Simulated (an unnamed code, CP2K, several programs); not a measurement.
Energy against volume for BaSnF6 (R-3) from a database structure, at fixed shape and fractional coordinates, computed by several methods (PBE and r2SCAN, where shown, with plane waves in the unnamed code); the cell shown is that of r2SCAN. With free coordinates or axes held, a curve is too stiff, and on another method's shape its minimum isn't the method's own volume. The symmetry is R-3 (No. 148, trigonal); a = 7.407 Å, c = 7.383 Å in the conventional setting, 14.62 Å³ an atom. Ba has 12 F at 2.80–2.92 Å; Sn has 6 F at 1.97 Å; F has 1 Sn at 1.97 Å and 2 Ba at 2.80–2.92 Å. The values are computed, spin-unpolarised, and not measurements. Energies count from each curve's lowest point; fits are third-order Birch-Murnaghan.

```xyz
8
Lattice="3.7035 2.1382 2.4611 -3.7035 2.1382 2.4611 0.0000 -4.2764 2.4611" Properties=species:S:1:pos:R:3 pbc="T T T"
Ba    0.0000    0.0000    0.0000
Sn    0.0000    0.0000    3.6916
F     0.3728   -1.5049    2.4686
F     1.1169    1.0753    2.4686
F     1.4897   -0.4296    4.9147
F    -1.1169   -1.0753    4.9147
F    -0.3728    1.5049    4.9147
F    -1.4897    0.4296    2.4686
```

Task: PBE, on the shape of its own relaxed cell, gives
```csv
V (Å³/atom),E (meV/atom)
14.794,17.64
15.266,4.25
15.738,0.00
16.210,3.61
16.682,13.56
```
What equilibrium volume and bulk modulus follow?

Result: V₀ = 15.74 Å³ an atom and B₀ = 87 GPa.

Task: PBE/DZVP (CP2K), on the shape of the cell shown, gives
```csv
V (Å³/atom),E (meV/atom)
12.863,172.86
13.740,71.72
14.617,18.73
15.494,0.00
16.371,9.06
```
What equilibrium volume and bulk modulus follow?

Result: V₀ = 15.61 Å³ an atom and B₀ = 83 GPa.

light PBE (260 eV, its own mesh), on the shape of the cell shown:
```csv
V (Å³/atom),E (meV/atom)
13.447,63.46
14.032,122.30
14.617,0.00
15.201,12.33
15.786,16.39
16.371,23.26
```
The points scatter about a smooth fit, as a low cutoff and a light mesh can make them, so no fit is quoted.

r2SCAN, on the shape of its own relaxed cell:

| V (Å³/atom) | E (meV/atom) |
| --- | --- |
| 13.740 | 19.73 |
| 14.178 | 4.64 |
| 14.617 | 0.00 |
| 15.055 | 4.14 |
| 15.494 | 15.70 |

V₀ = 14.62 Å³ an atom and B₀ = 107 GPa.

PBE/SZV (CP2K), on the shape of the cell shown:
```
V (Å³/atom)  E (meV/atom)
     12.863        360.22
     13.740        198.13
     14.617         93.19
     15.494         29.70
     16.371          0.00
```
The lowest point is an end point, so the minimum isn't bracketed.

Wall time of the runs with 8 atoms in the input, where recorded: PBE single point in the unnamed code (11 runs), 0.51 to 2.1 s each; r2SCAN single point in the unnamed code (5 runs), 4.7 to 5.6 s each. They ran on 2 threads of Arm Neoverse V2. The hosts were shared with other jobs. The unnamed code was a development build.
